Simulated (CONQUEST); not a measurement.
Crystal: AlAs.

```xyz
4
Lattice="4.0028 0.0000 0.0000 0.0000 4.0028 0.0000 0.0000 0.0000 5.6608" Properties=species:S:1:pos:R:3 pbc="T T T"
As    0.0000    2.0014    1.4152
As    2.0014    0.0000    4.2456
Al    0.0000    0.0000    0.0000
Al    2.0014    2.0014    2.8304
```

Base run:

- Program: CONQUEST 1.3
- Functional: PBE
- Potentials or basis: PseudoDojo NC PBE, DZ, grid cutoff 120 Ha
- k mesh: 7 × 7 × 5
- Occupations: fermi-dirac, width 0.05 eV
- Spin: no spin polarisation

Its results: band gap on the k mesh 1.76 eV; pressure 4.6 GPa.

Problem. After a change of settings the same cell gave: band gap on the k mesh 2.31 eV; pressure 8.0 GPa. Which change was it?
A. potentials or basis from PseudoDojo NC PBE, DZ, grid cutoff 120 Ha to PseudoDojo NC PBE, SZ, grid cutoff 120 Ha
B. potentials or basis from PseudoDojo NC PBE, DZ, grid cutoff 120 Ha to PseudoDojo NC PBE, SZP, grid cutoff 120 Ha; k mesh from 7 × 7 × 5 to 5 × 5 × 4
C. potentials or basis from PseudoDojo NC PBE, DZ, grid cutoff 120 Ha to PseudoDojo NC PBE, SZP, grid cutoff 120 Ha
D. potentials or basis from PseudoDojo NC PBE, DZ, grid cutoff 120 Ha to PseudoDojo NC PBE, SZP, grid cutoff 120 Ha; k mesh from 7 × 7 × 5 to 8 × 8 × 6

Solution. A.

Caveats: the atomic basis is small; the basis of atomic orbitals isn't converged, which shifts pressures, moduli and gaps; the run breaks the cell's symmetry a little; an odd mesh through Γ misses points on the zone boundary, where band edges often lie (some runs); the box holds several primitive cells, so bands are folded and the points are those of the box's own zone (some runs).

Run times: 7 timed runs behind this (PBE single point) took 11 to 39 s of wall time each (median 23 s), on one thread of Intel Xeon 6975P-C (Granite Rapids) or Intel Xeon Gold 6455B (Sapphire Rapids). Launch command: `Conquest`. The hosts were shared, so the times are rough.
